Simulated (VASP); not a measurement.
# CsI (Fm-3m) in VASP: further runs, part 2 of 2

VASP 6.6.1. The steps go on from the part before.

### 5 Single point, PBEsol

Input file INCAR:

```
SYSTEM = CsI
ADDGRID = .False. ; ALGO = Normal
EDIFF = 1E-6 ; ENCUT = 460
GGA = PS ; ISIF = 2
ISMEAR = 0 ; LASPH = .True.
LCHARG = .False. ; LREAL = .False.
LWAVE = .False. ; NELM = 100
PREC = Accurate ; SIGMA = 0.05
```

Input file KPOINTS:

```
k-points
0
Gamma
  6 6 6
  0 0 0
```

Input file POSCAR:

```
CsI
1.0
    0.0000000000      3.9050812520      3.9050812520
    3.9050812520      0.0000000000      3.9050812520
    3.9050812520      3.9050812520      0.0000000000
Cs I
1 1
Direct
    0.0000000000      0.0000000000      0.0000000000
    0.5000000000      0.5000000000      0.5000000000
```

Potentials or basis: VASP PAW PBE potentials, release 64 (Cs_sv, I).

Started as:

```sh
> cat potpaw_PBE.64/Cs_sv/POTCAR potpaw_PBE.64/I/POTCAR > POTCAR
> mpirun -np 1 vasp_std > vasp.out
```

OUTCAR:

```text
SYSTEM = CsI
   EDIFF = 1E-6
   ENCUT = 460
   GGA = PS
   ISIF = 2
   ISMEAR = 0
   LASPH = .True.
   LREAL = .False.
   NELM = 100
   PREC = Accurate

 Found     16 irreducible k-points:

 Following reciprocal coordinates:
            Coordinates               Weight
  0.000000  0.000000  0.000000      1.000000
  0.166667  0.000000  0.000000      8.000000
  0.333333  0.000000  0.000000      8.000000
  0.500000  0.000000  0.000000      4.000000
  0.166667  0.166667  0.000000      6.000000
  0.333333  0.166667  0.000000     24.000000
   k-points           NKPTS =     16   k-points in BZ     NKDIM =     16   number of bands    NBANDS=     12
   number of dos      NEDOS =    301   number of ions     NIONS =      2
   total plane-waves  NPLWV =  64000
   dimension x,y,z NGX =    40 NGY =   40 NGZ =   40
   dimension x,y,z NGXF=    80 NGYF=   80 NGZF=   80
   ions per type =               1   1
   NGX,Y,Z   is equivalent  to a cutoff of  12.04, 12.04, 12.04 a.u.
   NGXF,Y,Z  is equivalent  to a cutoff of  24.08, 24.08, 24.08 a.u.
 SYSTEM =  CsI
   PREC   = accura    normal or accurate (medium, high low for compatibility)
   ISTART =      0    job   : 0-new  1-cont  2-samecut
   ICHARG =      2    charge: 1-file 2-atom 10-const
   ISPIN  =      1    spin polarized calculation?
   LNONCOLLINEAR =      F non collinear calculations
   LSORBIT =      F    spin-orbit coupling
[... 71 lines left out ...]
     10       4.7637      0.00000
     11       4.7637      0.00000
     12       4.7637      0.00000
[... 61 lines left out ...]
 k-point     6 :       0.3333    0.1667    0.0000
  band No.  band energies     occupation
      1     -20.7905      2.00000
      2     -11.0825      2.00000
      3      -7.6006      2.00000
      4      -7.5977      2.00000
      5      -7.5670      2.00000
      6      -1.3931      2.00000
      7      -1.0334      2.00000
      8      -0.9887      2.00000
      9       4.2003      0.00000
     10       4.3607      0.00000
     11       5.9166      0.00000
     12       5.9454      0.00000

 [... further k-points ...]

------------------------ aborting loop because EDIFF is reached ----------------------------------------

  FORCE on cell =-STRESS in cart. coord.  units (eV):
  Direction    XX          YY          ZZ          XY          YZ          ZX
  --------------------------------------------------------------------------------------
  -------------------------------------------------------------------------------------
  Total       -0.3950430     -0.3950430     -0.3950430      0.0000000     -0.0000000      0.0000000
  in kB       -5.3141608     -5.3141608     -5.3141608      0.0000000     -0.0000000      0.0000000
  external PRESSURE =      -5.3141608 kB  Pullay stress =       0.0000000 kB

 VOLUME and BASIS-vectors are now :
 -----------------------------------------------------------------------------
  energy-cutoff  :      460.00
  volume of cell :      119.10
      direct lattice vectors                 reciprocal lattice vectors
     0.000000000  3.905081252  3.905081252    -0.128038309  0.128038309  0.128038309
     3.905081252  0.000000000  3.905081252     0.128038309 -0.128038309  0.128038309
     3.905081252  3.905081252  0.000000000     0.128038309  0.128038309 -0.128038309

 POSITION                                       TOTAL-FORCE (eV/Angst)
 -----------------------------------------------------------------------------------
      0.00000      0.00000      0.00000         0.000000     -0.000000     -0.000000
      3.90508      3.90508      3.90508         0.000000      0.000000      0.000000
 -----------------------------------------------------------------------------------
    total drift:                                0.000000     -0.000000     -0.000000

  FREE ENERGIE OF THE ION-ELECTRON SYSTEM (eV)
  ---------------------------------------------------
  free  energy   TOTEN  =        -5.7547609524 eV

  energy  without entropy=       -5.7547609524  energy(sigma->0) =       -5.75476095
```

OSZICAR:

```text
N       E                     dE             d eps       ncg     rms          rms(c)
DAV:   1     0.894901566558E+02    0.89490E+02   -0.56111E+03   384   0.974E+02
DAV:   2     0.222326581113E+01   -0.87267E+02   -0.82991E+02   596   0.155E+02
DAV:   3    -0.576008196120E+01   -0.79833E+01   -0.79659E+01   488   0.539E+01
DAV:   4    -0.589176058312E+01   -0.13168E+00   -0.13166E+00   480   0.849E+00
DAV:   5    -0.589370758148E+01   -0.19470E-02   -0.19469E-02   488   0.112E+00    0.140E+00
DAV:   6    -0.575684871421E+01    0.13686E+00   -0.20149E-01   456   0.194E+00    0.101E+00
DAV:   7    -0.574197200974E+01    0.14877E-01   -0.14306E-01   452   0.167E+00    0.579E-01
DAV:   8    -0.575289239492E+01   -0.10920E-01   -0.13014E-02   404   0.699E-01    0.707E-02
DAV:   9    -0.575454691591E+01   -0.16545E-02   -0.23189E-03   472   0.267E-01    0.789E-02
DAV:  10    -0.575473517932E+01   -0.18826E-03   -0.20420E-04   428   0.871E-02    0.158E-02
DAV:  11    -0.575475510663E+01   -0.19927E-04   -0.92730E-05   464   0.512E-02    0.779E-03
DAV:  12    -0.575476073667E+01   -0.56300E-05   -0.99615E-06   452   0.207E-02    0.473E-03
DAV:  13    -0.575476095238E+01   -0.21571E-06   -0.63493E-07   348   0.418E-03
   1 F= -.57547610E+01 E0= -.57547610E+01  d E =-.614672E-15
```

Hardware: 1 thread of AMD EPYC 9R45 (Zen 5), shared host.

The run converged, but some of its settings lie outside the range that counts as converged, so its numbers aren't taken as properties of the crystal.

Results:

```yaml
Free_energy: -5.7548 eV
Pressure: -0.5 GPa
Band_gap_on_the_k_mesh: 3.78 eV, direct
```

Caveat: the PAW data sets were made with another functional, which shifts forces and pressure a little; spin-orbit coupling is left out, which moves the levels of the heavy elements.

### 6 Single point, PBEsol

INCAR is that of step 5.

KPOINTS is that of step 5.

Input file POSCAR:

```
CsI
1.0
    0.0000000000      3.9050812520      3.9050812520
    3.9050812520      0.0000000000      3.9050812520
    3.9050812520      3.9050812520      0.0000000000
Cs I
1 1
Direct
    0.0068730000      0.0052240000      0.0037130000
    0.4739350000      0.5114000000      0.5078310000
```

Potentials or basis: VASP PAW PBE potentials, release 64 (Cs_sv, I).

Started as:

```sh
> cat potpaw_PBE.64/Cs_sv/POTCAR potpaw_PBE.64/I/POTCAR > POTCAR
> mpirun -np 1 vasp_std > vasp.out
```

OUTCAR:

```text
SYSTEM = CsI
   EDIFF = 1E-6
   ENCUT = 460
   GGA = PS
   ISIF = 2
   ISMEAR = 0
   LASPH = .True.
   LREAL = .False.
   NELM = 100
   PREC = Accurate

 Found    112 irreducible k-points:

 Following reciprocal coordinates:
            Coordinates               Weight
  0.000000  0.000000  0.000000      1.000000
  0.166667  0.000000  0.000000      2.000000
  0.000000  0.166667  0.000000      2.000000
  0.000000  0.000000  0.166667      2.000000
  0.166667  0.166667  0.166667      2.000000
  0.333333  0.000000  0.000000      2.000000
   k-points           NKPTS =    112   k-points in BZ     NKDIM =    112   number of bands    NBANDS=     12
   number of dos      NEDOS =    301   number of ions     NIONS =      2
   total plane-waves  NPLWV =  64000
   dimension x,y,z NGX =    40 NGY =   40 NGZ =   40
   dimension x,y,z NGXF=    80 NGYF=   80 NGZF=   80
   ions per type =               1   1
   NGX,Y,Z   is equivalent  to a cutoff of  12.04, 12.04, 12.04 a.u.
   NGXF,Y,Z  is equivalent  to a cutoff of  24.08, 24.08, 24.08 a.u.
 SYSTEM =  CsI
   PREC   = accura    normal or accurate (medium, high low for compatibility)
   ISTART =      0    job   : 0-new  1-cont  2-samecut
   ICHARG =      2    charge: 1-file 2-atom 10-const
   ISPIN  =      1    spin polarized calculation?
   LNONCOLLINEAR =      F non collinear calculations
   LSORBIT =      F    spin-orbit coupling
[... 71 lines left out ...]
     10       4.7621      0.00000
     11       4.7753      0.00000
     12       4.7933      0.00000
[... 61 lines left out ...]
 k-point     6 :       0.3333    0.0000    0.0000
  band No.  band energies     occupation
      1     -20.7864      2.00000
      2     -11.1004      2.00000
      3      -7.5773      2.00000
      4      -7.5757      2.00000
      5      -7.5425      2.00000
      6      -1.4791      2.00000
      7      -1.1125      2.00000
      8      -1.1120      2.00000
      9       4.4552      0.00000
     10       5.0403      0.00000
     11       5.7332      0.00000
     12       5.7381      0.00000

 [... further k-points ...]

------------------------ aborting loop because EDIFF is reached ----------------------------------------

  FORCE on cell =-STRESS in cart. coord.  units (eV):
  Direction    XX          YY          ZZ          XY          YZ          ZX
  --------------------------------------------------------------------------------------
  -------------------------------------------------------------------------------------
  Total       -0.3933764     -0.3261233     -0.3368097      0.0048320     -0.0129121      0.0044982
  in kB       -5.2917426     -4.3870465     -4.5308006      0.0650010     -0.1736953      0.0605098
  external PRESSURE =      -4.7365299 kB  Pullay stress =       0.0000000 kB

 VOLUME and BASIS-vectors are now :
 -----------------------------------------------------------------------------
  energy-cutoff  :      460.00
  volume of cell :      119.10
      direct lattice vectors                 reciprocal lattice vectors
     0.000000000  3.905081252  3.905081252    -0.128038309  0.128038309  0.128038309
     3.905081252  0.000000000  3.905081252     0.128038309 -0.128038309  0.128038309
     3.905081252  3.905081252  0.000000000     0.128038309  0.128038309 -0.128038309

 POSITION                                       TOTAL-FORCE (eV/Angst)
 -----------------------------------------------------------------------------------
      0.03490      0.04134      0.04724         0.025033     -0.073464     -0.067707
      3.98018      3.83388      3.84781        -0.025033      0.073464      0.067707
 -----------------------------------------------------------------------------------
    total drift:                                0.000019      0.000023      0.000010

  FREE ENERGIE OF THE ION-ELECTRON SYSTEM (eV)
  ---------------------------------------------------
  free  energy   TOTEN  =        -5.7466455663 eV

  energy  without entropy=       -5.7466455663  energy(sigma->0) =       -5.74664557
```

OSZICAR:

```text
N       E                     dE             d eps       ncg     rms          rms(c)
DAV:   1     0.921959615948E+02    0.92196E+02   -0.55053E+03  2688   0.966E+02
DAV:   2     0.227452128934E+01   -0.89921E+02   -0.84203E+02  4152   0.156E+02
DAV:   3    -0.575425442989E+01   -0.80288E+01   -0.80024E+01  3388   0.550E+01
DAV:   4    -0.588473221460E+01   -0.13048E+00   -0.13044E+00  3304   0.864E+00
DAV:   5    -0.588657884156E+01   -0.18466E-02   -0.18465E-02  3460   0.108E+00    0.141E+00
DAV:   6    -0.574875649570E+01    0.13782E+00   -0.20142E-01  3164   0.196E+00    0.101E+00
DAV:   7    -0.573383030181E+01    0.14926E-01   -0.14442E-01  3308   0.168E+00    0.585E-01
DAV:   8    -0.574484869195E+01   -0.11018E-01   -0.13092E-02  2992   0.707E-01    0.735E-02
DAV:   9    -0.574641446161E+01   -0.15658E-02   -0.22992E-03  3376   0.264E-01    0.767E-02
DAV:  10    -0.574662097529E+01   -0.20651E-03   -0.22408E-04  3132   0.918E-02    0.176E-02
DAV:  11    -0.574663831768E+01   -0.17342E-04   -0.85961E-05  3356   0.489E-02    0.723E-03
DAV:  12    -0.574664533084E+01   -0.70132E-05   -0.10647E-05  3200   0.213E-02    0.552E-03
DAV:  13    -0.574664556632E+01   -0.23548E-06   -0.85781E-07  2528   0.483E-03
   1 F= -.57466456E+01 E0= -.57466456E+01  d E =-.997286E-15
```

These settings aren't checked as converged: the numbers below hold their error.

What came out:

```
Free energy            : -5.7466 eV
Pressure               : -0.5 GPa
Largest force          : 0.103 eV/Å
Band gap on the k mesh : 3.78 eV, direct
```

Caveat: the PAW data sets were made with another functional, which shifts forces and pressure a little; spin-orbit coupling is left out, which moves the levels of the heavy elements.
